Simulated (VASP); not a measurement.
**EuN under changes of volume**

One of the cells (16.072 Å³/atom); the others are scaled copies at fixed shape and fractional positions:

```
Eu N
1.0
     0.00000    2.52360    2.52360
     2.52360    0.00000    2.52360
     2.52360    2.52360    0.00000
Eu N
1 1
Direct
  0.00000 0.00000 0.00000
  0.50000 0.50000 0.50000
```

- Program: VASP 6.6.1
- Functional: PBE
- Potentials or basis: VASP PAW PBE potentials, release 64 (Eu, N)
- Cutoff: 520 eV
- k mesh: 9 × 9 × 9
- Occupations: fermi-dirac, width 0.05 eV
- Spin: collinear spin, ferromagnetic start
- Starting moments: [7.0, 0.0] μB

```tsv
volume (Å³/atom)	energy over the lowest point (meV/atom)	pressure (GPa)
14.811	41.35	11.3
15.126	22.27	7.9
15.441	?	?
16.072	0.00	-0.2
16.387	2.28	-2.4
16.702	8.57	-4.3
```

Problem. What does the run at 15.441 Å³/atom give?

Solution. Energy over the lowest point 9.45 meV/atom; pressure 4.9 GPa.

Worked out: A Birch-Murnaghan fit of order 3 (a polynomial in V^(-2/3)) to the other rows has its minimum at 16.06 Å³/atom with B0 = V·E''(V) = 116 GPa and B' = 4.6. It gives 9.45 meV/atom at 15.441 Å³/atom, against the run's 9.45, and -dE/dV = 5.0 GPa, against 4.9.

Energies are extrapolated to zero smearing.

Caveats: a cell with one magnetic atom can't hold antiferromagnetic order, which such compounds often take; without U or exact exchange the f levels are misplaced, which can close gaps and shift moments and volumes.

Time and hardware: 6 timed runs behind this (PBE equation of state; inputs of 2 atoms) took 84 s to 2.2 min of wall time each (median 97 s), on one MPI rank of Intel Xeon Platinum 8488C (Sapphire Rapids). Launch command: `mpirun -np 1 vasp_std > vasp.out`. The hosts were shared with other jobs.
